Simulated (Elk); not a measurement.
CdTe: interstitial charge against volume per atom

Results calculated with Elk 11.2.3 patched, not measured. All-electron APW+lo DFT of a crystal at fixed atoms; charges and moments inside the muffin-tin spheres and between them, moments signed along the start.

Cell of the first row (space group Fm-3m, No. 225):
```
CELL_PARAMETERS angstrom
0.00000 3.00400 3.00400
3.00400 0.00000 3.00400
3.00400 3.00400 0.00000
ATOMIC_POSITIONS crystal
Cd 0.00000 0.00000 0.00000
Te 0.50000 0.50000 0.50000
```

Settings of every row: method all-electron APW+lo; functional PBE; relativity scalar; k mesh 8x8x8; filling fermi-dirac; smearing width 0.0544 eV; radius times cutoff 8; density cutoff 16 1/bohr; wave l max 10; potential l max 7; inner l max 3; radial mesh scale 2; empty states per atom 8; radial step 4; loop limit 120; point nuclei yes; added local orbitals none.

Atom:
| element | start moment (sign of the seed field) | sphere radius (Å) |
| --- | --- | --- |
| Cd | 0 | 1.3759 |
| Te | 0 | 1.3759 |

Limits: no spin-orbit coupling on heavy atoms; the cell comes from a prototype or a list of computed structures and needn't be the stable phase.

| row | volume per atom (Å³) | interstitial charge (electrons) |
| --- | --- | --- |
| 1 | 27.107 | 3.4366 |
| 2 | 27.684 | 3.4707 |
| 3 | 28.261 | ? |
| 4 | 28.549 | 3.5175 |
| 5 | 28.837 | 3.5320 |
| 6 | 29.126 | 3.5460 |
| 7 | 29.414 | 3.5595 |
| 8 | 29.991 | 3.5851 |
| 9 | 30.568 | 3.6091 |

Question: what interstitial charge should row 3 give?

Worked fit of interstitial charge. Take t = volume per atom − 29, in Å³. The shown rows have t = -1.893, -1.316, -0.451, -0.163, 0.126, 0.414, 0.991, 1.568. Least squares give interstitial charge = 3.53997 + 0.048757 × t − 0.003048 × t² electrons; a straight line predicts inner rows, each left out in turn, worse (root mean square 0.003 against 0.00018 electrons). The rows lie off it by -0.0002, 0.0002, 0.0001, 0.0001, -0.0001, -0.0001, -0.0002, 0.0002. The withheld row has t = -0.739, so the fit gives 3.53997 + 0.048757 × (-0.739) − 0.003048 × (-0.739)² = 3.5023 electrons.

The calculation gave 3.5025 electrons. The fit lies 0.0002 electrons (0.12 % of the column's range) below it; its largest miss of a shown row is 0.0002 electrons.

Timing: 9 timed runs behind this (inputs of 2 atoms) took 27 to 96 s of wall time each (median 31 s), on one thread of Arm Neoverse N1 or Intel Xeon 6975P-C (Granite Rapids). Launch command: `OMP_NUM_THREADS=1 elk`. The hosts were shared with other jobs.
